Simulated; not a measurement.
## NbRu: the effect of functional

NbRu:

```
Ru Nb
1.0
     3.18400    0.00000    0.00000
     0.00000    3.18400    0.00000
     0.00000    0.00000    3.18400
Ru Nb
1 1
Cartesian
  1.5920 1.5920 1.5920
  0.0000 0.0000 0.0000
```

Alike in all runs:

- Program: an electronic-structure code
- Task: projected density of states
- Potentials or basis: built-in PAW
- k mesh: 5 × 5 × 5
- Occupations: fermi-dirac, width 0.05 eV
- Spin: no spin polarisation

```csv
functional,cutoff,pressure (GPa)
LDA,420 eV (not typed: the program's choice for these potentials),-14.8
PBEsol,420 eV (not typed: the program's choice for these potentials),-10.2
r2SCAN,500 eV (not typed: the program's choice for these potentials),?
HSE06,420 eV (not typed: the program's choice for these potentials),-9.8
PBE0,420 eV (not typed: the program's choice for these potentials),-9.7
r2SCAN0,500 eV (not typed: the program's choice for these potentials),-11.1
```

Q: What does the run with functional r2SCAN give?

A: Pressure -5.9 GPa.

Caveats: all runs use coarse meshes; the PAW data sets come from PBE, with cores solved anew for the run's functional, which leaves a small shift of forces and pressure; the density of states is complete only up to the lowest level of the last band computed; the thresholds are loose for stress (some runs).

Run times: 6 timed runs behind this (inputs of 2 atoms) took 1.1 to 26 s of wall time each (median 9.2 s), on 2 threads of Arm Neoverse V1. Launch command: `dft run input.yaml --threads 2 --pin off --max-ram 5632MiB --backend cpu --events-out ev --progress --plain --runs-dir out`. The hosts were shared, and the program was a development build.
